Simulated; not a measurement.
# LaP: a single-point run

The task is a single-point run on LaP. The structure is shown as the input types it.

Method: DFT, PBE, all-electron PAW with datasets made for the crystal, scalar-relativistic.

## Step 1: The starting structure

Symmetry: Fm-3m, No. 225, cubic system. Conventional cell: a = 6.025 Å, b = 6.025 Å, c = 6.025 Å, α = 90.00°, β = 90.00°, γ = 90.00°. La (site symmetry m-3m) is surrounded by 6 P at 3.01 Å. P (site symmetry m-3m) has 6 La at 3.01 Å in its first shell of neighbours.

Structure file:

```
La P
1.0
     0.00000    3.01250    3.01250
     3.01250    0.00000    3.01250
     3.01250    3.01250    0.00000
La P
1 1
Direct
  0.00000 0.00000 0.00000
  0.50000 0.50000 0.50000
```

## Step 2: The run

input.yaml reads:

```yaml
crystal:
  lattice:
    - [0.0, 3.0125, 3.0125]
    - [3.0125, 0.0, 3.0125]
    - [3.0125, 3.0125, 0.0]
  atoms:
    - { symbol: La, position: [0.0, 0.0, 0.0] }
    - { symbol: P, position: [0.5, 0.5, 0.5] }
kpoints:
  mp_grid: { grid: [1, 1, 1] }
scf:
  occupations: { method: fermi_dirac, width: 0.05 }
  max_iter: 60
hamiltonian:
  xc: pbe
  pseudopotentials: { kind: all_electron, datasets: crystal }
output:
  forces: true
  stress: true
  eigenvalues: true
  efg: { contact_densities: true }
```

The run is started by

```
$ dft run input.yaml --threads 1 --pin off --max-ram 2048MiB --backend cpu --events-out ev --progress --plain --runs-dir out
```

What happens when this is run?

The run converged and reported no error, with warnings (crystal datasets made, gradients without spin orbit). It gives a pressure of 24 GPa, which is large; a structure far from rest gives such values too, whatever the setting.

In the input, kpoints.mp_grid.grid is [1, 1, 1]. The zone is sampled at a single point, which suits only large cells or molecules.

Run again and compare: set kpoints.mp_grid.grid to [9, 9, 9].

Run times: of two timed runs behind this (inputs of 2 atoms), the shorter took 2.3 s of wall time and the longer 6.1 s, on one thread of Arm Neoverse V1. The hosts were shared with other jobs. The program was a development build.
